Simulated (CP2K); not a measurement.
RbAu under changes of volume

One of the cells (34.410 Å³/atom); the others are scaled copies at fixed shape and fractional positions:

```xyz
2
Lattice="4.0980 0.0000 0.0000 0.0000 4.0980 0.0000 0.0000 0.0000 4.0980" Properties=species:S:1:pos:R:3 pbc="T T T"
Au    0.0000    0.0000    0.0000
Rb    2.0490    2.0490    2.0490
```

| Item | Value |
| --- | --- |
| Program | CP2K 2026.2 |
| Functional | PBE |
| Potentials or basis | POTENTIAL_UZH Au GTH-PBE-q11, Rb GTH-PBE-q9; TZVP-MOLOPT-PBE-GTH basis |
| Density cutoff | 6803 eV |
| k mesh | 7 × 7 × 7 |
| Occupations | fermi-dirac, width 0.05 eV |
| Spin | no spin polarisation |

```csv
volume (Å³/atom),energy over the lowest point (meV/atom),pressure (GPa),gap on the mesh (eV)
32.345,35.22,2.6,1.02
33.034,25.16,2.1,1.04
33.722,?,?,?
34.410,10.60,1.3,1.06
35.098,5.73,1.0,1.08
35.786,2.25,0.7,1.09
36.475,0.00,0.4,1.10
```

**Question.** What does the run at 33.722 Å³/atom give?

**Answer.** Energy over the lowest point 17.02 meV/atom; pressure 1.7 GPa; gap on the mesh 1.05 eV.

Worked out: A Birch-Murnaghan fit of order 3 (a polynomial in V^(-2/3)) to the other rows has no minimum within the range. It gives 17.02 meV/atom at 33.722 Å³/atom, against the run's 17.02, and -dE/dV = 1.7 GPa, against 1.7. A straight line through the other rows of the gap, of slope 0.66 eV per unit of ln V, gives 1.05 eV, against the run's 1.05.

Energies are extrapolated to zero smearing.

Caveats: with these potentials and basis sets, volumes of gold and of layered tellurides can stand 1.5 % and more from those of plane-wave programs; spin-orbit coupling is left out, which moves the levels of the heavy elements; an odd mesh through Γ misses points on the zone boundary, where band edges often lie; the basis of atomic orbitals isn't converged, which shifts pressures, moduli and gaps.

Run times: 7 timed runs behind this (PBE single point; inputs of 2 atoms) took 62 to 98 s of wall time each (median 64 s), on one thread of Intel Xeon Platinum 8259CL (Skylake/Cascade Lake). Launch command: `OMP_NUM_THREADS=1 cp2k.psmp -i rbau_eos.inp -o rbau_eos.out`. The hosts were shared with other jobs, which can slow a run.
